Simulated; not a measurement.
Write the native input for the program that does the following.

```yaml
Task: relaxation of cell and atoms
Functional: PBE
Potentials_or_basis: built-in PAW
Cutoff: "420 eV (not typed: the program's choice for these potentials)"
k_mesh: 9 × 9 × 2
Occupations: fermi-dirac, width 0.05 eV
Spin: no spin polarisation
```

Slab: MoSe2, a slab with vacuum.

```
Mo Se
1.0
     3.32106    0.00000    0.00000
    -1.66053    2.87612    0.00000
     0.00000    0.00000   22.89381
Mo Se
2 4
Direct
  0.33333 0.66667 0.85196
  0.66667 0.33333 0.14804
  0.66667 0.33333 0.77976
  0.33333 0.66667 0.07576
  0.66667 0.33333 0.92424
  0.33333 0.66667 0.22024
```

The input as run:

input.yaml

```yaml
crystal:
  lattice:
    - [3.3210629485, 0.0, 0.0]
    - [-1.6605314743, 2.876124881, 0.0]
    - [0.0, 0.0, 22.89380692]
  atoms:
    - { symbol: Mo, position: [0.3333333333, 0.6666666667, 0.85196345] }
    - { symbol: Mo, position: [0.6666666667, 0.3333333333, 0.14803655] }
    - { symbol: Se, position: [0.6666666667, 0.3333333333, 0.77976206] }
    - { symbol: Se, position: [0.3333333333, 0.6666666667, 0.07576083] }
    - { symbol: Se, position: [0.6666666667, 0.3333333333, 0.92423917] }
    - { symbol: Se, position: [0.3333333333, 0.6666666667, 0.22023794] }
hamiltonian:
  xc: pbe
  pseudopotentials: { kind: paw }
kpoints:
  mp_grid: { grid: [9, 9, 2] }
scf:
  occupations: { method: fermi_dirac, width: 0.05 }
output:
  forces: true
  stress: true
  eigenvalues: true
  write_density: true
  write_potential: true
  elf: true
  volumetric_format: npy
relax:
  f_tol: 0.01
  max_steps: 40
  cell: { stress_tol: 0.05 }
```

Potentials or basis: built-in PAW.

The run is started by

```bash
$ dft run input.yaml --threads 2 --pin off --max-ram 5632MiB --backend cpu --events-out ev --progress --plain --runs-dir out
```

Results of the run:

- Relaxed volume: 37.08 Å³/atom
- Relaxed cell: a = 3.320 Å, b = 3.320 Å, c = 23.302 Å, α = 90.00°, β = 90.00°, γ = 120.00°
- Space group after relaxing (to 0.05 Å): P-3m1 (No. 164)
- Energy gained by relaxing: 3.1 meV/atom
- Ionic steps: 8
- Band gap on the k mesh: 1.44 eV, direct

Caveat: odd divisions of the mesh miss points on the zone boundary, where band edges often lie, so the gap on the mesh can be too wide; the plane-wave basis is chosen anew once the cell has moved, so the energies of steps on either side of that aren't comparable.

Wall time 2.9 min on 2 threads of Intel(R) Xeon(R) Processor @ 2.50GHz (Skylake/Cascade Lake) (shared host), peak memory 0.67 GiB.
